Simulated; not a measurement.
Input for the program (plane-wave DFT, PAW):

```yaml
crystal:
  lattice:
    - [2.6036353639, 1.5032095783, 4.6548552638]
    - [-2.6036353639, 1.5032095783, 4.6548552638]
    - [0.0, -3.0064191565, 4.6548552638]
  atoms:
    - { symbol: Ti, position: [0.0006981972, 0.0006981972, 0.0006981972], spin: 0.15 }
    - { symbol: Ti, position: [0.5006981972, 0.5006981972, 0.5006981972], spin: 0.15 }
    - { symbol: Mn, position: [0.2804023487, 0.2804023487, 0.2804023487], spin: 4.39 }
    - { symbol: Mn, position: [0.7804023487, 0.7804023487, 0.7804023487], spin: 4.39 }
    - { symbol: O, position: [0.1115493311, 0.3537337307, 0.7199763922] }
    - { symbol: O, position: [0.7199763922, 0.1115493311, 0.3537337307] }
    - { symbol: O, position: [0.3537337307, 0.7199763922, 0.1115493311] }
    - { symbol: O, position: [0.2199763922, 0.8537337307, 0.6115493311] }
    - { symbol: O, position: [0.8537337307, 0.6115493311, 0.2199763922] }
    - { symbol: O, position: [0.6115493311, 0.2199763922, 0.8537337307] }
basis:
  ecutwfc: 420
kpoints:
  mp_grid: { grid: [6, 6, 6] }
  band_path:
    path:
      - [[0.0, 0.0, 0.0], [-0.5, -0.5, -0.5], [-0.5, -0.23619078, -0.76380922]]
      - [[-0.23619078, 0.23619078, -0.5], [0.0, 0.0, -0.5], [0.0, 0.0, 0.0], [0.0, 0.36809539, -0.36809539]]
      - [[-0.36809539, 0.0, -0.63190461], [-0.5, 0.0, -0.5], [0.0, 0.0, 0.0]]
    npoints: 14
hamiltonian:
  xc: pbesol
scf:
  occupations: { method: gaussian, width: 0.02 }
  n_extra_bands: 25
output:
  forces: true
  stress: true
  eigenvalues: true
  populations: true
  dos: { projected: true, de: 0.02, nscf_kmesh: { grid: [9, 9, 9] } }
  bader: true
  write_density: true
  write_potential: true
  elf: true
  volumetric_format: npy
magnetization:
  spin_polarized: true
```

Launched with
```bash
dft run input.yaml --threads 2 --pin off --max-ram 5120MiB --backend cpu --events-out ev --progress --plain --runs-dir out
```

Method: DFT PBEsol, scalar-relativistic, plane waves, PAW.

From the run's log, abridged (final results; tables in files aren't shown):

```
SCF 1 converged in 12 iterations: F = -16058.834086 eV  dr2 = 2.52e-8
WARN: an SCF from ferrimagnetic starting moments (0.15, 0.15, -4.41, 4.41, 0.00, 0.00, 0.00, 0.00, 0.00, 0.00 Bohr magnetons, atom by atom) was not made, by what the run has read of turns of its moments that order reads lower: the deck asks for what bars it, or types moments that do (magnetization.spin_polarized, in the input reference, names some of the keys), or the run goes by scf.lower_state_search: light, the default, which as a rule tries one only behind a close that has lost an order of both signs, or on which an open d or half-filled 4f shell of a PAW file has lost a moment that was set nearer to Hund's than to what is left; or, under a Hubbard U, one that names an f shell that the i ...
SCF converged after 12 iterations
Magnetization: 10.0000 μB (50.0000 up, 40.0000 down)
Absolute magnetization: 10.0027 μB (∫|ρ↑−ρ↓|, with the PAW one-centre terms)
Spin contamination: 0.0182 ħ² per cell (⟨S²⟩ above its minimum at these occupations)
Per-site moments (μB) at R_I (Å): [(0.13961391, 0.77172852), (0.13961391, 0.77172852), (3.97073743, 0.86737158), (3.97073743, 0.86737158), (0.05517095, 0.77172852), (0.05517095, 0.77172852), (0.05517095, 0.77172852), (0.05517095, 0.77172852), (0.05517095, 0.77172852), (0.05517095, 0.77172852)]
Free energy (F): -16058.834086 eV
Harris-Foulkes:  -16058.834086 eV  (|F-HF|=2.12e-8)
Internal energy: -16058.834086 eV  (E = F + TS)
E sigma→0 (E₀):  -16058.834086 eV
Fermi energy:    11.512862 eV
--- Per-component energies (eV) ---
  E_band       = -930.111507
  E_kinetic    = 2185.904252
  E_local      = -7826.227310  (includes V_loc(G=0)·N_el)
  E_nonlocal   = 809.010103
  E_hartree    = 3075.405994
  E_xc         = -850.580758
  E_vxc        = -1086.675215  (∫ρ·V_xc dr)
  E_paw        = -5508.646716  (= ΣΔE_a)
  E_vpaw       = -1162.951607  (= ΣTr[D̂ρ^β])
  E_aug_tail   = 0.014626  (compensation charges beyond the density's cutoff)
  E_ewald      = -7944.544074
  E_core_change = 0.829797  (= ΣΔE_core)
  E_smearing   =  0.000000  (= −TS)
--- Forces (eV/Å), atoms counted from 1 ---
  atom   1  Ti     0.00000000     0.00000000    -0.00096728
  atom   2  Ti     0.00000000     0.00000000    -0.00096728
  atom   3  Mn     0.00000000     0.00000000     0.06455473
  atom   4  Mn     0.00000000     0.00000000     0.06455473
  atom   5  O      0.01391652    -0.00719918    -0.02119707
  atom   6  O     -0.00072358     0.01565165    -0.02119707
  atom   7  O     -0.01319293    -0.00845247    -0.02119707
  atom   8  O      0.01319293    -0.00845247    -0.02119707
  atom   9  O     -0.01391652    -0.00719918    -0.02119707
  atom  10  O      0.00072358     0.01565165    -0.02119707
--- Stress (GPa, compression-positive) ---
       -6.902836       0.000000       0.000000
        0.000000      -6.902836       0.000000
        0.000000       0.000000      -6.306076
  P = ⅓ Tr σ = -6.7039 GPa (-67.039 kbar)
--- Band table (eV; the first three rows and the last of 64) ---
  k-point 0 ↑: bands = ["-69.7474", "-69.7471", "-46.8510", "-46.8451", "-38.6666", "-38.6628", "-38.6180", "-38.6180", "-38.6149", "-38.6149", "-23.3039", "-23.3039", "-23.2574", "-23.2453", "-23.2453", "-23.1904", "-8.5033", "-7.3077", "-7.3077", "-7.0717", "-6.9710", "-6.9710", "4.0622", "4.6172", "4.6172", "5.0704", "5.1821", "5.1821", "5.7372", "5.7372", "5.9236", "6.3701", "6.3701", "6.6854", "7.1840", "7.1840", "7.3203", "7.8819", "7.8819", "7.9779", "9.2087", "9.2087", "9.3412", "9.3571", "9.3898", "9.3898", "10.6211", "10.6211", "11.1462", "11.1462", "12.2158", "12.2158", "12.5992", "12.8791", "13.0840", "13.0840", "13.8426", "14.4172", "14.4172", "16.0573", "16.0573", "17.0466", "2 ...
  k-point 1 ↑: bands = ["-69.7474", "-69.7471", "-46.8506", "-46.8455", "-38.6663", "-38.6630", "-38.6178", "-38.6178", "-38.6151", "-38.6151", "-23.3004", "-23.3001", "-23.2529", "-23.2499", "-23.2493", "-23.1948", "-8.4016", "-7.3052", "-7.2928", "-7.1121", "-7.0369", "-6.9999", "4.1147", "4.6388", "4.6502", "4.9243", "5.1493", "5.2264", "5.6523", "5.9151", "5.9648", "6.1967", "6.3504", "6.8995", "6.9515", "7.3394", "7.4782", "7.6087", "7.9053", "7.9728", "9.1209", "9.1269", "9.2866", "9.3009", "9.4559", "9.5923", "10.5702", "10.6645", "11.0844", "11.1306", "12.2342", "12.2402", "12.4943", "12.8162", "13.0995", "13.1807", "14.2316", "14.4235", "14.5793", "15.9493", "15.9732", "17.3065", "2 ...
  k-point 2 ↑: bands = ["-69.7474", "-69.7472", "-46.8495", "-46.8465", "-38.6656", "-38.6637", "-38.6172", "-38.6172", "-38.6157", "-38.6156", "-23.2907", "-23.2896", "-23.2618", "-23.2603", "-23.2404", "-23.2070", "-8.1245", "-7.4009", "-7.2525", "-7.2210", "-7.1104", "-7.0718", "4.1983", "4.6112", "4.8180", "4.9432", "4.9537", "5.2976", "5.5717", "5.9489", "5.9811", "6.0774", "6.5080", "6.7777", "7.0176", "7.1491", "7.4266", "7.5508", "7.9887", "8.0198", "8.9878", "8.9926", "9.3260", "9.4152", "9.5278", "9.6762", "10.4923", "10.7122", "11.0152", "11.0597", "12.2141", "12.3842", "12.5671", "12.6859", "12.9764", "13.1246", "14.5787", "14.8227", "15.1319", "15.7608", "15.9338", "17.5685", "1 ...
  k-point 31 ↓: bands = ["-64.9796", "-64.9796", "-46.6515", "-46.6515", "-33.9921", "-33.9921", "-33.9336", "-33.9336", "-33.9336", "-33.9336", "-23.0709", "-23.0709", "-23.0709", "-23.0709", "-23.0444", "-23.0444", "-7.6899", "-7.6899", "-7.0108", "-7.0108", "-7.0108", "-7.0108", "5.3570", "5.3570", "5.5400", "5.5400", "5.5400", "5.5400", "6.1429", "6.1429", "6.1751", "6.1751", "6.1751", "6.1751", "7.7087", "7.7087", "7.9777", "7.9777", "7.9777", "7.9777", "12.7303", "12.7303", "12.7303", "12.7303", "12.8060", "12.8060", "13.2710", "13.2710", "13.2710", "13.2710", "13.4890", "13.4890", "14.4820", "14.4820", "14.4820", "14.4820", "15.5561", "15.5561", "15.5561", "15.5561", "17.0444", "17.04 ...
--- Löwdin populations: 10 sites ---
  site symbol q [e]    m [muB]
     0     Ti     10.7601     0.2291
     1     Ti     10.7601     0.2291
     2     Mn     13.7187     4.5027
     3     Mn     13.7187     4.5027
     4      O      6.7750     0.0793
     5      O      6.7750     0.0793
     6      O      6.7750     0.0793
     7      O      6.7750     0.0793
     8      O      6.7750     0.0793
     9      O      6.7750     0.0793
  spilling = 0.004356 (of n_electrons = 90.000000)
--- Bader charges: 10 sites ---
  site symbol charge [e]  shift [e]    m [muB]
     0     Ti      2.1784     0.0043     0.1929
     1     Ti      2.1784     0.0043     0.1929
     2     Mn      1.4879     0.0003     4.4295
     3     Mn      1.4879     0.0003     4.4295
     4      O     -1.2221     0.0016     0.1259
     5      O     -1.2221     0.0016     0.1259
     6      O     -1.2221     0.0016     0.1259
     7      O     -1.2221     0.0016     0.1259
     8      O     -1.2221     0.0016     0.1259
     9      O     -1.2221     0.0016     0.1259
  estimated error of the sums over rays = 5.2e-4 e
```

The calculation finished and met its thresholds.

The run took 3.7 min on 2 threads of Arm Neoverse V1, with other jobs on the host, peak memory 0.93 GiB.

The state reached may not be the lowest one. The program reads another magnetic order as possibly lower. Moments started parallel, and an antiferromagnetic order may lie lower.